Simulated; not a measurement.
**K2S: a listed cell, distorted in several ways**

A set of self-consistent runs on K2S under further strains and shifts, swapped elements, other functionals, to map its energy surface near the listed cell.

Program: an electronic-structure code. Level of theory: DFT PBEsol, scalar-relativistic, plane waves, PAW. These are calculated values, not measurements.

1 further run of the same task is left out (set aside as unsound or not needed).

## 1. Starting point

Symmetry: Fm-3m, No. 225, cubic system. The conventional cell has a = 7.391 Å, b = 7.391 Å, c = 7.391 Å, α = 90.00°, β = 90.00°, γ = 90.00°. K (site symmetry -43m) has 4 S at 3.20 Å as nearest neighbours. S (site symmetry m-3m) is surrounded by 8 K at 3.20 Å.

As a file:

```cif
data_structure
_symmetry_space_group_name_H-M 'P 1'
_symmetry_Int_Tables_number 1
_cell_length_a 5.2262
_cell_length_b 5.2262
_cell_length_c 5.2262
_cell_angle_alpha 60.000
_cell_angle_beta 60.000
_cell_angle_gamma 60.000
_cell_volume 100.94
loop_
_atom_site_label
_atom_site_type_symbol
_atom_site_fract_x
_atom_site_fract_y
_atom_site_fract_z
_atom_site_occupancy
K1 K 0.25000 0.25000 0.25000 1
K2 K 0.75000 0.75000 0.75000 1
S1 S 0.00000 0.00000 0.00000 1
```

The structure comes from the Crystallography Open Database.

## 2. A distortion that keeps the symmetry

Against the listed cell: strain xx, yy, zz, yz, xz, xy = +0.3, +0.3, +0.3, +0.0, +0.0, +0.0 %.

The input, input.yaml:

```yaml
crystal:
  lattice:
    - [0.0, 3.70747342, 3.70747342]
    - [3.70747342, 0.0, 3.70747342]
    - [3.70747342, 3.70747342, 0.0]
  atoms:
    - { symbol: K, position: [0.25, 0.25, 0.25] }
    - { symbol: K, position: [0.75, 0.75, 0.75] }
    - { symbol: S, position: [0.0, 0.0, 0.0] }
basis:
  ecutwfc: 420
kpoints:
  mp_grid: { grid: [6, 6, 6] }
hamiltonian:
  xc: pbesol
scf:
  occupations: { method: gaussian, width: 0.02 }
output:
  forces: true
  stress: true
  eigenvalues: true
```

The log of the run, shortened:

```text
Warning: RAYON_NUM_THREADS=1 ignored (pool sized by the plan → 1); use --threads N
[...]
Pseudopotentials: kind: paw
Pseudopotential: K, paw, valence charge 9, recommended cutoff 420 eV (normal), K.paw
Pseudopotential: S, paw, valence charge 6, recommended cutoff 420 eV (normal), S.paw
Functional definition: PBEsol
[...]
Crystal: 3 atoms, lattice volume = 101.921 Å³
Basis set: ecut = 420 eV, 1989 PW (Γ), exchange–correlation on 72×72×72 points (8 copies of the dense FFT grid, shifted against one another)
Bands: 16, of which v1, the nominal top of the filled ones, is band 12 counted from 1 (11 counted from 0)
Symmetry: 48 space group operations
Space group: Fm-3m (ITA 225), of the structure as read, at distance tolerance 4.7e-5 Å
k-points: 16 of 216
[...]
SCF iter   1: F=—  HF=-3920.187260 eV  |F-HF|=—  |Δ(HF+E_count)|=         —  Δρ=2.69e-3  dr2=1.08e-2  ethr=1.77e-3  ⟨swp⟩=6.3  Hψ=1490  notcnv=0
[...]
SCF iter   6: F=-3920.182812 eV  HF=-3920.182812 eV  |F-HF|=2.84e-9  |Δ(HF+E_count)|=   3.49e-7  Δρ=2.66e-6  dr2=7.37e-9  ethr=4.17e-10  ⟨swp⟩=6.1  Hψ=1278  notcnv=0
[...]
SCF converged after 6 iterations
Free energy (F): -3920.182812 eV
[...]
E sigma→0 (E₀):  -3920.182812 eV
Fermi energy:    3.620767 eV
[...]
--- Forces (eV/Å), atoms counted from 1 ---
  atom   1  K      0.00000000     0.00000000     0.00000000
  atom   2  K      0.00000000     0.00000000    -0.00000000
  atom   3  S     -0.00000000     0.00000000     0.00000000
[...]
--- Stress (GPa, compression-positive) ---
       -0.593890       0.000000       0.000000
        0.000000      -0.593890       0.000000
        0.000000      -0.000000      -0.593890
  P = ⅓ Tr σ = -0.5939 GPa (-5.939 kbar)
--- Band table (eV; the first three rows and the last of 16) ---
  k-point 0: bands = ["-26.5526", "-26.4694", "-10.2162", "-10.2162", "-10.2162", "-9.9754", "-9.9754", "-9.9754", "-7.1014", "2.2883", "2.2883", "2.2883", "4.7561", "7.8988", "7.8988", "9.9135"]
[...]
```

Wall time 0.81 s (1 thread of an x86-64 CPU, shared host); peak memory 0.38 GiB.

## 3. Another functional, on a distorted cell: r2SCAN

Against the listed cell: strain xx, yy, zz, yz, xz, xy = -0.5, -0.5, -0.5, +0.0, +0.0, +0.0 %.

The input, input.yaml:

```yaml
crystal:
  lattice:
    - [0.0, 3.676320355, 3.676320355]
    - [3.676320355, 0.0, 3.676320355]
    - [3.676320355, 3.676320355, 0.0]
  atoms:
    - { symbol: K, position: [0.25, 0.25, 0.25] }
    - { symbol: K, position: [0.75, 0.75, 0.75] }
    - { symbol: S, position: [0.0, 0.0, 0.0] }
basis:
  ecutwfc: 500
kpoints:
  mp_grid: { grid: [6, 6, 6] }
hamiltonian:
  xc: r2scan
scf:
  occupations: { method: gaussian, width: 0.02 }
output:
  forces: true
  stress: true
  eigenvalues: true
```

The log of the run, shortened:

```text
Warning: RAYON_NUM_THREADS=1 ignored (pool sized by the plan → 1); use --threads N
[...]
[... 1 set-up line as earlier in the session ...]
Pseudopotential: K, paw, valence charge 9, recommended cutoff 500 eV (meta_gga), K.paw
Pseudopotential: S, paw, valence charge 6, recommended cutoff 500 eV (meta_gga), S.paw
Functional definition: r2SCAN
[...]
Crystal: 3 atoms, lattice volume = 99.373 Å³
Basis set: ecut = 500 eV, 2565 PW (Γ), exchange–correlation on 160×160×160 points (64 copies of the dense FFT grid, shifted against one another)
Bands: 16, of which v1, the nominal top of the filled ones, is band 12 counted from 1 (11 counted from 0)
[... 1 set-up line as earlier in the session ...]
Space group: Fm-3m (ITA 225), of the structure as read, at distance tolerance 4.6e-5 Å
k-points: 16 of 216
[...]
SCF iter   1: F=—  HF=-3994.534645 eV  |F-HF|=—  |Δ(HF+E_count)|=         —  Δρ=3.71e-3  dr2=1.06e-2  dr2_τ=4.22e-3  ethr=1.77e-3  ⟨swp⟩=6.4  Hψ=1577  notcnv=0
[...]
SCF iter   6: F=-3994.561829 eV  HF=-3994.561829 eV  |F-HF|=6.92e-9  |Δ(HF+E_count)|=   3.31e-7  Δρ=3.28e-6  dr2=1.25e-8  dr2_τ=5.31e-10  ethr=4.17e-10  ⟨swp⟩=6.7  Hψ=1309  notcnv=0
[...]
SCF converged after 6 iterations
Free energy (F): -3994.561829 eV
[...]
E sigma→0 (E₀):  -3994.561829 eV
Fermi energy:    3.895458 eV
[...]
--- Forces (eV/Å), atoms counted from 1 ---
  atom   1  K     -0.00000000     0.00000000     0.00000000
  atom   2  K     -0.00000000    -0.00000000     0.00000000
  atom   3  S     -0.00000000     0.00000000     0.00000000
[...]
--- Stress (GPa, compression-positive) ---
        0.462151      -0.000000       0.000000
       -0.000000       0.462151      -0.000000
       -0.000000       0.000000       0.462151
  P = ⅓ Tr σ = 0.4622 GPa (4.622 kbar)
--- Band table (eV; the first three rows and the last of 16) ---
  k-point 0: bands = ["-27.8559", "-27.7680", "-10.6834", "-10.6834", "-10.6834", "-10.4346", "-10.4346", "-10.4346", "-7.5725", "2.2730", "2.2730", "2.2730", "5.2990", "8.4448", "8.4448", "10.5588"]
[...]
```

Wall time 2.2 s (1 thread of an x86-64 CPU, shared host); peak memory 0.65 GiB.

## 4. Substitution of an element, cell strained: S → Se, first probe

Against the listed cell: Se takes all sites of S, and lengths are scaled by 1.018 as a first guess of the size; strain xx, yy, zz, yz, xz, xy = -4.0, -4.0, -4.0, +0.0, +0.0, +0.0 %.

The input, input.yaml:

```yaml
crystal:
  lattice:
    - [0.0, 3.6103516301, 3.6103516301]
    - [3.6103516301, 0.0, 3.6103516301]
    - [3.6103516301, 3.6103516301, 0.0]
  atoms:
    - { symbol: K, position: [0.25, 0.25, 0.25] }
    - { symbol: K, position: [0.75, 0.75, 0.75] }
    - { symbol: Se, position: [0.0, 0.0, 0.0] }
basis:
  ecutwfc: 420
kpoints:
  mp_grid: { grid: [4, 4, 4] }
hamiltonian:
  xc: pbesol
scf:
  occupations: { method: gaussian, width: 0.1 }
output:
  forces: true
  stress: true
  eigenvalues: true
```

The log of the run, shortened:

```text
[...]
SCF converged after 6 iterations
Free energy (F): -8459.360974 eV
[...]
E sigma→0 (E₀):  -8459.360974 eV
Fermi energy:    5.293082 eV
[...]
--- Forces (eV/Å), atoms counted from 1 ---
  atom   1  K     -0.00000000    -0.00000000     0.00000000
  atom   2  K      0.00000000    -0.00000000    -0.00000000
  atom   3  Se    -0.00000000    -0.00000000    -0.00000000
[...]
--- Stress (GPa, compression-positive) ---
        3.901516      -0.000000       0.000000
        0.000000       3.901516      -0.000000
       -0.000000      -0.000000       3.901516
  P = ⅓ Tr σ = 3.9015 GPa (39.015 kbar)
--- Band table (eV; the first three rows and the last of 8) ---
  k-point 0: bands = ["-40.7577", "-40.7577", "-40.7577", "-40.7550", "-40.7550", "-24.8142", "-24.6965", "-8.5261", "-8.5261", "-8.5261", "-8.2221", "-8.2221", "-8.2221", "-6.1494", "3.7305", "3.7305", "3.7305", "6.5091", "9.3064", "9.3064", "11.9741"]
[...]
```

Wall time 0.66 s (1 thread of an x86-64 CPU, shared host); peak memory 0.38 GiB.

## 5. Substitution of an element, cell strained: S → Se

input.yaml, as its differences from that of step 4:

```diff
@@ -12,3 +12,3 @@
 kpoints:
-  mp_grid: { grid: [4, 4, 4] }
+  mp_grid: { grid: [8, 8, 8] }
 hamiltonian:
@@ -16,3 +16,3 @@
 scf:
-  occupations: { method: gaussian, width: 0.1 }
+  occupations: { method: gaussian, width: 0.02 }
 output:
```

The log of the run, shortened:

```text
Warning: RAYON_NUM_THREADS=1 ignored (pool sized by the plan → 1); use --threads N
[...]
[... 2 set-up lines as earlier in the session ...]
Pseudopotential: Se, paw, valence charge 16, recommended cutoff 420 eV (normal), Se.paw
[... 1 set-up line as earlier in the session ...]
[...]
Crystal: 3 atoms, lattice volume = 94.119 Å³
Basis set: ecut = 420 eV, 1837 PW (Γ), exchange–correlation on 72×72×72 points (8 copies of the dense FFT grid, shifted against one another)
Bands: 21, of which v1, the nominal top of the filled ones, is band 17 counted from 1 (16 counted from 0)
[... 1 set-up line as earlier in the session ...]
Space group: Fm-3m (ITA 225), of the structure as read, at distance tolerance 4.5e-5 Å
k-points: 29 of 512
[...]
SCF iter   1: F=—  HF=-8459.364740 eV  |F-HF|=—  |Δ(HF+E_count)|=         —  Δρ=2.41e-3  dr2=4.56e-3  ethr=1.77e-3  ⟨swp⟩=6.3  Hψ=2980  notcnv=0
[...]
SCF iter   6: F=-8459.361492 eV  HF=-8459.361492 eV  |F-HF|=6.09e-9  |Δ(HF+E_count)|=   1.66e-7  Δρ=4.31e-6  dr2=1.15e-8  ethr=2.94e-10  ⟨swp⟩=5.0  Hψ=2760  notcnv=0
[...]
SCF converged after 6 iterations
Free energy (F): -8459.361492 eV
[...]
E sigma→0 (E₀):  -8459.361492 eV
Fermi energy:    5.288882 eV
[...]
--- Forces (eV/Å), atoms counted from 1 ---
  atom   1  K      0.00000000    -0.00000000     0.00000000
  atom   2  K     -0.00000000     0.00000000     0.00000000
  atom   3  Se    -0.00000000     0.00000000    -0.00000000
[...]
--- Stress (GPa, compression-positive) ---
        3.902031       0.000000       0.000000
       -0.000000       3.902031       0.000000
        0.000000      -0.000000       3.902031
  P = ⅓ Tr σ = 3.9020 GPa (39.020 kbar)
--- Band table (eV; the first three rows and the last of 29) ---
  k-point 0: bands = ["-40.7590", "-40.7590", "-40.7590", "-40.7563", "-40.7563", "-24.8142", "-24.6965", "-8.5261", "-8.5261", "-8.5261", "-8.2221", "-8.2221", "-8.2221", "-6.1503", "3.7298", "3.7298", "3.7298", "6.5085", "9.3062", "9.3062", "11.9737"]
[...]
```

It took 1.5 s on 1 thread of an x86-64 CPU, shared host; peak memory 0.4 GiB.

## 6. A change within the space group

The change: strain xx, yy, zz, yz, xz, xy = +1.7, +1.7, +1.7, +0.0, +0.0, +0.0 %.

The input, input.yaml:

```yaml
crystal:
  lattice:
    - [0.0, 3.75706703, 3.75706703]
    - [3.75706703, 0.0, 3.75706703]
    - [3.75706703, 3.75706703, 0.0]
  atoms:
    - { symbol: K, position: [0.25, 0.25, 0.25] }
    - { symbol: K, position: [0.75, 0.75, 0.75] }
    - { symbol: S, position: [0.0, 0.0, 0.0] }
basis:
  ecutwfc: 420
kpoints:
  mp_grid: { grid: [6, 6, 6] }
hamiltonian:
  xc: pbesol
scf:
  occupations: { method: gaussian, width: 0.02 }
output:
  forces: true
  stress: true
  eigenvalues: true
  populations: true
```

The log of the run, shortened:

```text
Warning: RAYON_NUM_THREADS=1 ignored (pool sized by the plan → 1); use --threads N
[...]
[... 4 set-up lines as earlier in the session ...]
[...]
Crystal: 3 atoms, lattice volume = 106.066 Å³
Basis set: ecut = 420 eV, 2085 PW (Γ), exchange–correlation on 72×72×72 points (8 copies of the dense FFT grid, shifted against one another)
Bands: 16, of which v1, the nominal top of the filled ones, is band 12 counted from 1 (11 counted from 0)
[... 2 set-up lines as earlier in the session ...]
k-points: 16 of 216
[...]
SCF iter   1: F=—  HF=-3920.163536 eV  |F-HF|=—  |Δ(HF+E_count)|=         —  Δρ=2.62e-3  dr2=1.12e-2  ethr=1.77e-3  ⟨swp⟩=6.4  Hψ=1498  notcnv=0
[...]
SCF converged after 6 iterations
Free energy (F): -3920.158980 eV
[...]
E sigma→0 (E₀):  -3920.158980 eV
Fermi energy:    3.331973 eV
[...]
--- Forces (eV/Å), atoms counted from 1 ---
  atom   1  K      0.00000000    -0.00000000    -0.00000000
  atom   2  K      0.00000000     0.00000000    -0.00000000
  atom   3  S     -0.00000000    -0.00000000    -0.00000000
[...]
--- Stress (GPa, compression-positive) ---
       -1.224637      -0.000000      -0.000000
       -0.000000      -1.224637       0.000000
       -0.000000       0.000000      -1.224637
  P = ⅓ Tr σ = -1.2246 GPa (-12.246 kbar)
--- Band table (eV; the first three rows and the last of 16) ---
  k-point 0: bands = ["-26.8716", "-26.8007", "-10.5221", "-10.5221", "-10.5221", "-10.3068", "-10.3068", "-10.3068", "-7.3119", "2.0815", "2.0815", "2.0815", "4.4206", "7.6491", "7.6491", "9.5387"]
[...]
--- Löwdin populations: 3 sites ---
  site symbol       q [e]
     0      K      8.3104
     1      K      8.3104
     2      S      7.2206
  spilling = 0.006609 (of n_electrons = 24.000000)
```

Wall time 0.99 s (1 thread of an x86-64 CPU, shared host); peak memory 0.38 GiB.

Site by site:

| atom | Löwdin electrons |
| --- | --- |
| K1 | 8.31 |
| K2 | 8.31 |
| S3 | 7.22 |

The Löwdin counts miss 0.16 of the 24 electrons, which the atomic orbitals do not span, so they are no charges.

## 7. One element swapped, cell strained: K → Rb, first probe

Against the listed cell: Rb takes all sites of K, and lengths are scaled by 1.040 as a first guess of the size; strain xx, yy, zz, yz, xz, xy = -3.7, -3.7, -3.7, +0.0, +0.0, +0.0 %.

The input, input.yaml:

```yaml
crystal:
  lattice:
    - [0.0, 3.7003774236, 3.7003774236]
    - [3.7003774236, 0.0, 3.7003774236]
    - [3.7003774236, 3.7003774236, 0.0]
  atoms:
    - { symbol: Rb, position: [0.25, 0.25, 0.25] }
    - { symbol: Rb, position: [0.75, 0.75, 0.75] }
    - { symbol: S, position: [0.0, 0.0, 0.0] }
basis:
  ecutwfc: 420
kpoints:
  mp_grid: { grid: [4, 4, 4] }
hamiltonian:
  xc: pbesol
scf:
  occupations: { method: gaussian, width: 0.1 }
output:
  forces: true
  stress: true
  eigenvalues: true
```

The log of the run, shortened:

```text
Warning: RAYON_NUM_THREADS=1 ignored (pool sized by the plan → 1); use --threads N
[...]
[... 1 set-up line as earlier in the session ...]
Pseudopotential: Rb, paw, valence charge 9, recommended cutoff 420 eV (normal), Rb.paw
[... 2 set-up lines as earlier in the session ...]
[...]
Crystal: 3 atoms, lattice volume = 101.337 Å³
Basis set: ecut = 420 eV, 1989 PW (Γ), exchange–correlation on 72×72×72 points (8 copies of the dense FFT grid, shifted against one another)
Bands: 16, of which v1, the nominal top of the filled ones, is band 12 counted from 1 (11 counted from 0)
[... 2 set-up lines as earlier in the session ...]
k-points: 8 of 64
[...]
SCF iter   1: F=—  HF=-7321.894050 eV  |F-HF|=—  |Δ(HF+E_count)|=         —  Δρ=2.56e-3  dr2=1.24e-2  ethr=1.77e-3  ⟨swp⟩=7.6  Hψ=767  notcnv=0
[...]
SCF iter   6: F=-7321.891712 eV  HF=-7321.891712 eV  |F-HF|=8.24e-9  |Δ(HF+E_count)|=   2.59e-7  Δρ=2.40e-6  dr2=6.32e-9  ethr=3.13e-10  ⟨swp⟩=4.1  Hψ=746  notcnv=0
[...]
SCF converged after 6 iterations
Free energy (F): -7321.891712 eV
[...]
E sigma→0 (E₀):  -7321.891712 eV
Fermi energy:    5.281207 eV
[...]
--- Forces (eV/Å), atoms counted from 1 ---
  atom   1  Rb     0.00000000     0.00000000    -0.00000000
  atom   2  Rb     0.00000000    -0.00000000    -0.00000000
  atom   3  S     -0.00000000     0.00000000    -0.00000000
[...]
--- Stress (GPa, compression-positive) ---
        2.437264       0.000000       0.000000
        0.000000       2.437264      -0.000000
       -0.000000       0.000000       2.437264
  P = ⅓ Tr σ = 2.4373 GPa (24.373 kbar)
--- Band table (eV; the first three rows and the last of 8) ---
  k-point 0: bands = ["-21.8422", "-21.6400", "-6.1889", "-6.1889", "-6.1889", "-5.6376", "-5.6376", "-5.6376", "-5.6244", "3.5682", "3.5682", "3.5682", "6.3832", "8.7337", "8.7337", "11.2410"]
[...]
```

It took 0.59 s on 1 thread of an x86-64 CPU, shared host; peak memory 0.36 GiB.

## 8. One element swapped, cell strained: K → Rb

input.yaml, as its differences from that of step 7:

```diff
@@ -12,3 +12,3 @@
 kpoints:
-  mp_grid: { grid: [4, 4, 4] }
+  mp_grid: { grid: [6, 6, 6] }
 hamiltonian:
@@ -16,3 +16,3 @@
 scf:
-  occupations: { method: gaussian, width: 0.1 }
+  occupations: { method: gaussian, width: 0.02 }
 output:
```

The log of the run, shortened:

```text
Warning: RAYON_NUM_THREADS=1 ignored (pool sized by the plan → 1); use --threads N
[...]
[... 4 set-up lines as earlier in the session ...]
[...]
Crystal: 3 atoms, lattice volume = 101.337 Å³
Basis set: ecut = 420 eV, 1989 PW (Γ), exchange–correlation on 72×72×72 points (8 copies of the dense FFT grid, shifted against one another)
Bands: 16, of which v1, the nominal top of the filled ones, is band 12 counted from 1 (11 counted from 0)
[... 2 set-up lines as earlier in the session ...]
k-points: 16 of 216
[...]
SCF iter   1: F=—  HF=-7321.894269 eV  |F-HF|=—  |Δ(HF+E_count)|=         —  Δρ=2.57e-3  dr2=1.25e-2  ethr=1.77e-3  ⟨swp⟩=8.0  Hψ=1573  notcnv=0
[...]
SCF iter   6: F=-7321.891923 eV  HF=-7321.891923 eV  |F-HF|=5.18e-9  |Δ(HF+E_count)|=   2.95e-7  Δρ=2.25e-6  dr2=5.81e-9  ethr=2.97e-10  ⟨swp⟩=4.1  Hψ=1440  notcnv=0
[...]
SCF converged after 6 iterations
Free energy (F): -7321.891923 eV
[...]
E sigma→0 (E₀):  -7321.891923 eV
Fermi energy:    5.276952 eV
[...]
--- Forces (eV/Å), atoms counted from 1 ---
  atom   1  Rb     0.00000000     0.00000000     0.00000000
  atom   2  Rb     0.00000000     0.00000000    -0.00000000
  atom   3  S     -0.00000000     0.00000000     0.00000000
[...]
--- Stress (GPa, compression-positive) ---
        2.437697       0.000000      -0.000000
       -0.000000       2.437697       0.000000
        0.000000      -0.000000       2.437697
  P = ⅓ Tr σ = 2.4377 GPa (24.377 kbar)
--- Band table (eV; the first three rows and the last of 16) ---
  k-point 0: bands = ["-21.8422", "-21.6400", "-6.1889", "-6.1889", "-6.1889", "-5.6376", "-5.6376", "-5.6376", "-5.6248", "3.5678", "3.5678", "3.5678", "6.3829", "8.7336", "8.7336", "11.2408"]
[...]
```

It took 0.84 s on 1 thread of an x86-64 CPU, shared host; peak memory 0.38 GiB.

## 9. All points side by side

```
step                                               case  energy (meV/atom)  pressure (GPa)  largest force (eV/Å)  gap on the mesh (eV)
   2               a distortion that keeps the symmetry               +0.0            -0.6                  0.00                  2.27
   3    another functional, on a distorted cell: r2SCAN                n/a             0.5                  0.00                  2.81
   5  substitution of an element, cell strained: S → Se                n/a             3.9                  0.00                  2.44
   6                    a change within the space group               +7.9            -1.2                  0.00                  2.18
   8         one element swapped, cell strained: K → Rb                n/a             2.4                  0.00                  2.21
```

Energies are counted from step 2, with the smearing taken to zero. Other atoms or functionals have another zero of energy (n/a). 

In words: Among the distorted cells of the listed formula and level the gap runs from 2.18 eV to 2.27 eV.

The gaps are Kohn-Sham values of a semilocal functional, not quasiparticle or optical gaps. Such gaps usually fall short of the measured ones.
